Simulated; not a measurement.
Space group P4/mmm (No. 123). a = 2.827 Å, b = 2.827 Å, c = 3.834 Å, α = 90.00°, β = 90.00°, γ = 90.00°
```json
{"atom": "Nb", "site": "1a", "symmetry": "4/mmm", "x": "0.0000", "y": "0.0000", "z": "0.0000"}
{"atom": "Rh", "site": "1d", "symmetry": "4/mmm", "x": "0.5000", "y": "0.5000", "z": "0.5000"}
```

Equation of state of this NbRh structure (not necessarily the ground state), with shape and atoms relaxed at each volume where symmetry leaves them free. It has no gap at any of these volumes. These are results of DFT PBEsol, scalar-relativistic, plane waves, PAW, not measurements.

Cutoff 420 eV; k points 14×14×12 on the computed 2-atom cell (Γ-centred); Gaussian smearing, width 0.10 eV; no spin polarisation.

```
V (Å³/atom) E − E(largest V) (meV/atom) P (GPa)
     13.487                       110.90    40.86
     13.947                        12.66    28.02
     14.406                       -51.55    17.12
     14.866                       -86.85     7.86
     15.326                       -97.65    -0.01
     15.786                       -87.67    -6.70
     16.245                       -59.98   -12.40
     16.859                         0.00   -18.68
```

Problem. Fit a third-order Birch–Murnaghan equation to E(V).

Solution. V0 = 15.32 Å³/atom, B0 = 241 GPa, B0' = 4.4.

Wall times with 2 atoms in the input, where recorded: PBEsol fixed-volume relaxation (7 runs), 32 to 39 s each; PBEsol cell relaxation, 46 s. They ran on one thread of Arm Neoverse V1. The times give a sense of scale, and aren't a controlled comparison. The hosts were shared, and the program was a development build.
